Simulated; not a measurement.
**CsH: parities and Z2 indices, calculated with an electronic-structure code**

Space group Fm-3m (No. 225), 2 atoms in the cell of the first input below: a = 4.509 Å, b = 4.509 Å, c = 4.509 Å, α = 60.00°, β = 60.00°, γ = 60.00°.

The structure is a measured one, not always of the ambient phase, taken without relaxation (pressure 0.3 GPa with this functional, without spin–orbit coupling). Functional: PBE.

Input:

```yaml
crystal:
  lattice:
    - [0.0, 3.1880003059, 3.1880003059]
    - [3.1880003059, 0.0, 3.1880003059]
    - [3.1880003059, 3.1880003059, 0.0]
  atoms:
    - { symbol: Cs, position: [0.0, 0.0, 0.0] }
    - { symbol: H, position: [0.5, 0.5, 0.5] }
basis:
  ecutwfc: 420
  ecutrho_ratio: 4
kpoints:
  mp_grid: { grid: [6, 6, 6] }
hamiltonian:
  xc: pbe
scf:
  occupations: { method: gaussian, width: 0.05 }
output:
  forces: true
  stress: true
  eigenvalues: true
  populations: true
  topological_invariants: true
magnetization:
  noncollinear: true
  spin_orbit: true
```

```bash
dft run input.yaml --threads 4 --pin off --max-ram 9216MiB --backend cpu --events-out ev --progress --plain --runs-dir out
```

Time: 3.8 s on 4 threads of AMD EPYC 9R45 96-Core Processor (Zen 5), on a shared host, peak memory 0.64 GiB.

Without spin–orbit coupling the gap on a 10×10×10 mesh is 2.33 eV. With it, in a separate run (self-consistent on 8×8×8, bands on 14×14×14), a gap of 2.33 eV parts the filled from the empty bands (a gap on a mesh is an upper bound, as the edges may lie between its points, so gaps on unlike meshes don't measure the coupling's effect alone). The indices are those of the lowest 10 bands, and their direct separation from the next band is open.

Odd-parity bands among them at the eight time-reversal-invariant momenta (inversion centre at 0.000 0.000 0.000):

```csv
k,odd bands
0.0 0.0 0.0,6
0.0 0.0 0.5,8
0.0 0.5 0.0,8
0.0 0.5 0.5,6
0.5 0.0 0.0,8
0.5 0.0 0.5,6
0.5 0.5 0.0,6
0.5 0.5 0.5,8
```

What are the Z2 indices by the rule of Fu and Kane?

Each Kramers pair counts once, so δ = (−1)^(odd bands / 2): −, +, +, −, +, −, −, +. The product of all eight gives ν0, the products over the planes k_i = 1/2 the weak indices: (0;000). The Wilson-loop planes give (0;000).

The cell is scaled in volume by 0.96 and 1.05 with the atoms carried along. Do the indices change?

No.

```csv
volume ratio,pressure with spin–orbit coupling (GPa),smallest direct separation sampled (eV),at k,separation,Z2
0.96,0.7,2.281,0.00 0.00 -0.50,open,(0;000)
1.00,0.3,2.329,0.00 0.00 -0.50,open,(0;000)
1.05,-0.2,2.378,0.00 0.00 -0.50,open,(0;000)
```

Caveats: Kohn–Sham gaps are too small; Z2 indices don't see topology that rests on crystal symmetry, and an even number of inversions cancels.

CsH is a trivial insulator in both the strong and weak indices at all three volumes, as expected for a closed-shell ionic hydride. The change from six to eight odd bands between momenta is not a band inversion. The filled Cs 5p shell supplies six odd states throughout, while the H 1s pair, centred away from the chosen inversion centre, gains a Bloch phase that makes it even at Γ and X but odd at L. The parity pattern is thus that of filled atomic shells. Spin–orbit coupling in Cs 5p splits a fully occupied shell and leaves this count unchanged.

The smallest sampled direct separation stays at L and widens from 2.281 to 2.378 eV as the lattice expands. Probably the hydride 1s state there is pushed up by Cs 5p states of the same parity, a repulsion that weakens with distance; a shift of the empty Cs states may contribute. The scan does not address the CsCl-type phase that CsH adopts under compression.
